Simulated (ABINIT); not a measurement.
# HfB (P1) in ABINIT: convergence with k mesh

Aim: find how far k mesh must go before the results for HfB settle, at r2SCAN. This setting moves, with any that are tied to it; all else stays.

Everything below comes from runs of ABINIT 10.8.3 (patched build). Logs are shortened: lines on timing, memory, paths and dates and some standing lists are left out, and cuts for length are marked. The log counts tension as positive stress, the text compression.

### Step 1. The cell of the first run

The typed cell holds 2 atoms: a = 3.267 Å, b = 3.267 Å, c = 3.267 Å, α = 60.00°, β = 60.00°, γ = 60.00°.

The cell isn't the ideal one: atoms moved at random, drawn with an rms of 0.05 Å.

### Step 2. With k mesh 1 × 1 × 1

Contents of run.abi:

```
# Pseudopotentials
pp_dirpath "./"
pseudos "Hf.GGA_PBE-JTH.xml, B.GGA_PBE-JTH.xml"

# Structure
acell 6.1734202868 6.1734202868 6.1734202868
rprim
     0.0000000000     0.7071067812     0.7071067812
     0.7071067812     0.0000000000     0.7071067812
     0.7071067812     0.7071067812     0.0000000000
ntypat 2
znucl 72 5
natom 2
typat 1 2
xcart
     2.3559020100     2.3221298100     2.3289604800
    -0.0290482500    -0.0388726800    -0.0347354700 Angstrom
chkprim 0
chksymtnons 0
tolsym 1.0e-6

# Plane-wave basis
ecut 23.0
pawecutdg 45.0

# k points
kptopt 1
ngkpt 1 1 1
nshiftk 1
shiftk 0.0 0.0 0.0

# Exchange and correlation
ixc -497498
usekden 1
pawxcdev 0

# Bands and occupations
nband 12
occopt 7
tsmear 0.1 eV

# SCF cycle
nstep 100
tolvrs 1.0e-7

# Output
iomode 3
prtwf 0
prtden 0
prteig 0
prtebands 0
enunit 1
prtvol 2
```

Potentials or basis: JTH PAW PBE v2.0.

Run with:

```
> abinit run.abi > log 2>&1
```

run.abo:

```text
.Version 10.8.3 of ABINIT
 Symmetries : space group P1 (#  1); Bravais aP (primitive triclinic)
================================================================================
 Values of the parameters that define the memory need of the present run
     intxc =       0    ionmov =       0      iscf =      17    lmnmax =      18
     lnmax =       6     mgfft =      30  mpssoang =       3    mqgrid =    3001
     natom =       2  nloc_mem =       2    nspden =       1   nspinor =       1
    nsppol =       1      nsym =       1    n1xccc =       1    ntypat =       2
    occopt =       7   xclevel =       2
       mpw =         447          nfft =       27000          nkpt =           1
 PAW method is used; the additional fine FFT grid is defined by:
   mgfftf=        40    nfftf =     64000
================================================================================
================================================================================

--------------------------------------------------------------------------------
------------- Echo of variables that govern the present computation ------------
--------------------------------------------------------------------------------
 -outvars: echo values of preprocessed input variables --------
            acell      6.1734202868E+00  6.1734202868E+00  6.1734202868E+00 Bohr
              amu      1.78490000E+02  1.08110000E+01
          chkprim           0
      chksymtnons           0
             ecut      2.30000000E+01 Hartree
           enunit           1
              ixc     -497498
         kptrlatt        1    0    0      0    1    0      0    0    1
          kptrlen      6.17342029E+00
            natom           2
            nband          12
            ngfft          30      30      30
          ngfftdg          40      40      40
             nkpt           1
            nstep         100
             nsym           1
           ntypat           2
           occopt           7
        pawecutdg      4.50000000E+01 Hartree
         pawxcdev           0
           prtden           0
        prtebands           0
           prteig           0
          prtkden           1
           prtvol           2
            prtwf           0
            rprim      0.0000000000E+00  7.0710678120E-01  7.0710678120E-01
                       7.0710678120E-01  0.0000000000E+00  7.0710678120E-01
                       7.0710678120E-01  7.0710678120E-01  0.0000000000E+00
          spgroup           1
           tolsym      1.00000000E-06
           tolvrs      1.00000000E-07
           tsmear      3.67493222E-03 Hartree
            typat      1  2
          usekden           1
           useylm           1
           xangst      2.3559020100E+00  2.3221298100E+00  2.3289604800E+00
                      -2.9048250000E-02 -3.8872680000E-02 -3.4735470000E-02
            xcart      4.4520095784E+00  4.3881893697E+00  4.4010974653E+00
                      -5.4893236937E-02 -7.3458718980E-02 -6.5640525155E-02
             xred      4.9679400032E-01  5.1141400033E-01  5.0845700033E-01
                      -9.6450000063E-03 -5.3920000035E-03 -7.1830000047E-03
            znucl       72.00000    5.00000

================================================================================

 chkinp: Checking input parameters for consistency.

================================================================================
== DATASET  1 ==================================================================

--- !DatasetInfo
iteration_state: {dtset: 1, }
dimensions: {natom: 2, nkpt: 1, mband: 12, nsppol: 1, nspinor: 1, nspden: 1, mpw: 447, }
cutoff_energies: {ecut:  23.0, pawecutdg:  45.0, }
electrons: {nelect:   1.50000000E+01, charge:   0.00000000E+00, occopt:   7.00000000E+00, tsmear:   3.67493222E-03, }
meta: {optdriver: 0, ionmov: 0, optcell: 0, iscf: 17, paral_kgb: 0, }
...

 Real(R)+Recip(G) space primitive vectors, cartesian coordinates (Bohr,Bohr^-1):
 R(1)=  0.0000000  4.3652673  4.3652673  G(1)= -0.1145405  0.1145405  0.1145405
[... 117 lines left out ...]
force_length_stats: {min:   4.70530706E-01, max:   4.70530706E-01, mean:   4.70530706E-01, }
...

 Integrated electronic density in atomic spheres:
 ------------------------------------------------
 Atom  Sphere_radius  Integrated_density
    1        2.41119         10.25014628
    2        1.70617          1.67347333

================================================================================

 ----iterations are completed or convergence reached----

 Mean square residual over all n,k,spin=   48.938E-08; max=  58.694E-07
   0.0000  0.0000  0.0000    1  5.86940E-06 kpt; spin; max resid(k); each band:
  3.48E-11 1.30E-10 7.57E-11 2.67E-11 5.82E-11 1.10E-10 3.21E-10 3.68E-11
  1.72E-09 4.92E-10 1.49E-10 5.87E-06
 reduced coordinates (array xred) for    2 atoms
       0.496794000325      0.511414000334      0.508457000332
      -0.009645000006     -0.005392000004     -0.007183000005
 rms dE/dt=  2.3024E+00; max dE/dt=  2.5574E+00; dE/dt below (all hartree)
    1      -1.816995828715     -2.557500347141     -2.461777862767
    2       1.817099148600      2.557408323720      2.461751247255

 cartesian coordinates (angstrom) at end:
    1      2.35590201000000     2.32212981000000     2.32896048000000
    2     -0.02904825000000    -0.03887268000000    -0.03473547000000

 cartesian forces (hartree/bohr) at end:
    1      0.36677838337387     0.19716521017078     0.21908592493838
    2     -0.36677838337387    -0.19716521017078    -0.21908592493838
 frms,max,avg= 2.7166103E-01 3.6677838E-01   1.271E-05 -9.663E-06 -2.171E-06 h/b

 cartesian forces (eV/Angstrom) at end:
    1     18.86050279149935    10.13864274826159    11.26585122293448
    2    -18.86050279149935   -10.13864274826159   -11.26585122293448
 frms,max,avg= 1.3969372E+01 1.8860503E+01   6.537E-04 -4.969E-04 -1.116E-04 e/A
 length scales=  6.173420286800  6.173420286800  6.173420286800 bohr
              =  3.266833326885  3.266833326885  3.266833326885 angstroms
 Fermi (or HOMO) energy (eV) =   2.15420   Average Vxc (eV)= -12.69517
 Eigenvalues (   eV  ) for nkpt=   1  k points:
 kpt#   1, nband= 12, wtk=  1.00000, kpt=  0.0000  0.0000  0.0000 (reduced coord)
 -60.05988  -28.23112  -28.12555  -28.10104  -10.89066    1.65600    1.85713    2.15420
   2.78538    2.86987    3.13403    4.79169
 Total charge density [el/Bohr^3]
)     Maximum=    7.6007E-01  at reduced coord.    0.5000    0.5250    0.5000
)Next maximum=    7.5879E-01  at reduced coord.    0.5000    0.5000    0.5250
)     Minimum=    7.3751E-03  at reduced coord.    0.2500    0.2750    0.2750
)Next minimum=    7.5478E-03  at reduced coord.    0.2500    0.2750    0.2500
   Integrated=    1.5000E+01

--- !EnergyTerms
iteration_state     : {dtset: 1, }
comment             : Components of total free energy in Hartree
kinetic             :  8.33596368361308E+00
hartree             :  6.48367559898878E+00
xc                  : -9.71194905662193E+00
Ewald energy        : -4.46497325337983E+01
psp_core            :  8.74796803189610E+00
local_psp           : -4.51998810385078E-01
PAW spherical_terms :  1.97772670428738E+01
internal            : -1.14688060434336E+01
'-kT*entropy'       : -2.07366322309485E-03
total_energy        : -1.14708797066567E+01
total_energy_eV     : -3.12138538279021E+02
...

--- !EnergyTermsDC
iteration_state     : {dtset: 1, }
comment             : '"Double-counting" decomposition of free energy'
band_energy         : -1.10849197724905E+01
Ewald energy        : -4.46497325337983E+01
psp_core            :  8.74796803189610E+00
xc_dc               : -1.05575680344319E+01
PAW spherical_terms :  4.60754438134816E+01
internal            : -1.14688084953430E+01
'-kT*entropy'       : -2.07366322309485E-03
total_energy_dc     : -1.14708821585661E+01
total_energy_dc_eV  : -3.12138604998875E+02
...

--- !EnergyTermsWithPAWCore
iteration_state     : {dtset: 1, }
comment             : 'Components of total free energy, including PAW core contributions'
Total energy        : -1.51032738136244E+04
Total energy DC     : -1.51032738160763E+04
Total energy (eV)   : -4.10981017321344E+05
Total energy DC (eV): -4.10981017388064E+05
...

 Cartesian components of stress tensor (hartree/bohr^3)
  sigma(1 1)= -2.02536552E-03  sigma(3 2)= -1.12034741E-04
  sigma(2 2)= -3.91111515E-03  sigma(3 1)= -1.19043113E-03
  sigma(3 3)= -3.49793727E-03  sigma(2 1)= -1.12024675E-03

-Cartesian components of stress tensor (GPa)         [Pressure=  9.2523E+01 GPa]
- sigma(1 1)= -5.95883110E+01  sigma(3 2)= -3.29617588E+00
- sigma(2 2)= -1.15068980E+02  sigma(3 1)= -3.50236929E+01
- sigma(3 3)= -1.02912868E+02  sigma(2 1)= -3.29587973E+01

== END DATASET(S) ==============================================================
================================================================================

 -outvars: echo values of variables after computation  --------
            acell      6.1734202868E+00  6.1734202868E+00  6.1734202868E+00 Bohr
           etotal     -1.1470882159E+01
            fcart      3.6677838337E-01  1.9716521017E-01  2.1908592494E-01
                      -3.6677838337E-01 -1.9716521017E-01 -2.1908592494E-01
            rprim      0.0000000000E+00  7.0710678120E-01  7.0710678120E-01
                       7.0710678120E-01  0.0000000000E+00  7.0710678120E-01
                       7.0710678120E-01  7.0710678120E-01  0.0000000000E+00
           strten     -2.0253655225E-03 -3.9111151494E-03 -3.4979372701E-03
                      -1.1203474083E-04 -1.1904311264E-03 -1.1202467494E-03
           xangst      2.3559020100E+00  2.3221298100E+00  2.3289604800E+00
                      -2.9048250000E-02 -3.8872680000E-02 -3.4735470000E-02
             xred      4.9679400032E-01  5.1141400033E-01  5.0845700033E-01
                      -9.6450000063E-03 -5.3920000035E-03 -7.1830000047E-03
 Calculation completed.
```

It took 31 s on 1 thread of Arm Neoverse V1, shared host; peak memory 0.12 GiB.

What came out:

- Free energy: -312.1386 eV
- Pressure: 92.5 GPa
- Largest force: 24.196 eV/Å
- Band gap on the k mesh: none (metal or under the smearing width)
- Valence electrons inside the program's atomic spheres: Hf 10.25; B 1.67

### Step 3. With k mesh 2 × 2 × 2

Edit run.abi of step 2 so:

```diff
@@ -27,3 +27,3 @@
 kptopt 1
-ngkpt 1 1 1
+ngkpt 2 2 2
 nshiftk 1
```

Potentials or basis: JTH PAW PBE v2.0.

Run with:

```
> abinit run.abi > log 2>&1
```

Run time: 21 s. Hardware: 1 thread of Arm Neoverse V1, shared host; peak memory 0.12 GiB.

The run converged. Its results:

```yaml
Free_energy: -326.9902 eV
Pressure: 26.7 GPa
Largest_force: 0.279 eV/Å
Band_gap_on_the_k_mesh: none (metal or under the smearing width)
Valence_electrons_inside_the_program's_atomic_spheres: Hf 9.81; B 1.83
```

### Step 4. With k mesh 3 × 3 × 3

Edit run.abi of step 3 so:

```diff
@@ -27,3 +27,3 @@
 kptopt 1
-ngkpt 2 2 2
+ngkpt 3 3 3
 nshiftk 1
```

Run with:

```
> abinit run.abi > log 2>&1
```

It took 28 s on 1 thread of Arm Neoverse V1, shared host; peak memory 0.12 GiB.

Results (log left out):

```
Free energy                                           : -327.2766 eV
Pressure                                              : 29.9 GPa
Largest force                                         : 1.169 eV/Å
Band gap on the k mesh                                : none (metal or under the smearing width)
Valence electrons inside the program's atomic spheres : Hf 9.78; B 1.84
```

### Step 5. With k mesh 4 × 4 × 4

Edit run.abi of step 4 so:

```diff
@@ -27,3 +27,3 @@
 kptopt 1
-ngkpt 3 3 3
+ngkpt 4 4 4
 nshiftk 1
```

Run with:

```
> abinit run.abi > log 2>&1
```

It took 52 s on 1 thread of Arm Neoverse V1, shared host; peak memory 0.13 GiB.

Results (log left out):

```yaml
Free_energy: -327.1301 eV
Pressure: 33.4 GPa
Largest_force: 1.222 eV/Å
Band_gap_on_the_k_mesh: none (metal or under the smearing width)
Valence_electrons_inside_the_program's_atomic_spheres: Hf 9.77; B 1.86
```

### Step 6. With k mesh 5 × 5 × 5

Edit run.abi of step 5 so:

```diff
@@ -27,3 +27,3 @@
 kptopt 1
-ngkpt 4 4 4
+ngkpt 5 5 5
 nshiftk 1
```

Potentials or basis: JTH PAW PBE v2.0.

Run with:

```
> abinit run.abi > log 2>&1
```

Run time: 88 s. Hardware: 1 thread of Arm Neoverse V1, shared host; peak memory 0.14 GiB.

The run converged. Its results:

| Property | Result |
| --- | --- |
| Free energy | -327.2615 eV |
| Pressure | 32.1 GPa |
| Largest force | 1.158 eV/Å |
| Band gap on the k mesh | none (metal or under the smearing width) |
| Valence electrons inside the program's atomic spheres | Hf 9.76; B 1.85 |

### Step 7. With k mesh 6 × 6 × 6

Edit run.abi of step 6 so:

```diff
@@ -27,3 +27,3 @@
 kptopt 1
-ngkpt 5 5 5
+ngkpt 6 6 6
 nshiftk 1
```

Run with:

```
> abinit run.abi > log 2>&1
```

Wall time 2.4 min (1 thread of Arm Neoverse V1, shared host); peak memory 0.16 GiB.

It converged, with:

```
Free energy                                           : -327.2567 eV
Pressure                                              : 31.4 GPa
Largest force                                         : 1.271 eV/Å
Band gap on the k mesh                                : none (metal or under the smearing width)
Valence electrons inside the program's atomic spheres : Hf 9.77; B 1.85
```

### Step 8. With k mesh 8 × 8 × 8

Edit run.abi of step 7 so:

```diff
@@ -27,3 +27,3 @@
 kptopt 1
-ngkpt 6 6 6
+ngkpt 8 8 8
 nshiftk 1
@@ -52,2 +52 @@
 enunit 1
-prtvol 2
```

Run with:

```
> abinit run.abi > log 2>&1
```

Run time: 5.4 min. Hardware: 1 thread of Arm Neoverse V1, shared host; peak memory 0.22 GiB.

Results (log left out):

* Free energy: -327.2311 eV
* Pressure: 31.4 GPa
* Largest force: 1.180 eV/Å
* Band gap on the k mesh: none (metal or under the smearing width)
* Valence electrons inside the program's atomic spheres: Hf 9.77; B 1.85

### Step 9. With k mesh 9 × 9 × 9

Edit run.abi of step 8 so:

```diff
@@ -27,3 +27,3 @@
 kptopt 1
-ngkpt 8 8 8
+ngkpt 9 9 9
 nshiftk 1
```

Potentials or basis: JTH PAW PBE v2.0.

Run with:

```
> abinit run.abi > log 2>&1
```

It took 7.6 min on 1 thread of Arm Neoverse V1, shared host; peak memory 0.27 GiB.

It converged, with:

```yaml
Free_energy: -327.2448 eV
Pressure: 31.4 GPa
Largest_force: 1.248 eV/Å
Band_gap_on_the_k_mesh: none (metal or under the smearing width)
Valence_electrons_inside_the_program's_atomic_spheres: Hf 9.77; B 1.85
```

### Step 10. The series at a glance

```tsv
k mesh	energy less the tightest run, at zero smearing (meV/atom)	pressure (GPa)	largest force (eV/Å)	SCF cycles	CPU time (s)	peak memory (GiB)
1 × 1 × 1	7566.45	92.52	24.196	25	31	0.12
2 × 2 × 2	132.71	26.71	0.279	11	21	0.12
3 × 3 × 3	-10.45	29.86	1.169	9	28	0.12
4 × 4 × 4	63.20	33.40	1.222	9	52	0.13
5 × 5 × 5	-7.13	32.15	1.158	9	88	0.14
6 × 6 × 6	-4.49	31.40	1.271	9	140	0.16
8 × 8 × 8	7.69	31.38	1.180	9	320	0.22
9 × 9 × 9	0.00	31.44	1.248	9	450	0.27
```

Against the tightest run, the pressure stays within 0.1 GPa from 6 × 6 × 6 on. Not settled before the last step: the energy (to 1 meV/atom), the largest force (to 0.005 eV/Å). Meshes of other sizes hit other points, so gaps and Fermi surfaces needn't settle smoothly. The tightest run that finished is the yardstick and may itself not be fully converged.

Caveats: totals of a meta-GGA on PAW files have another zero than those of a GGA; the PAW data sets were made with another functional, which shifts forces and pressure a little.
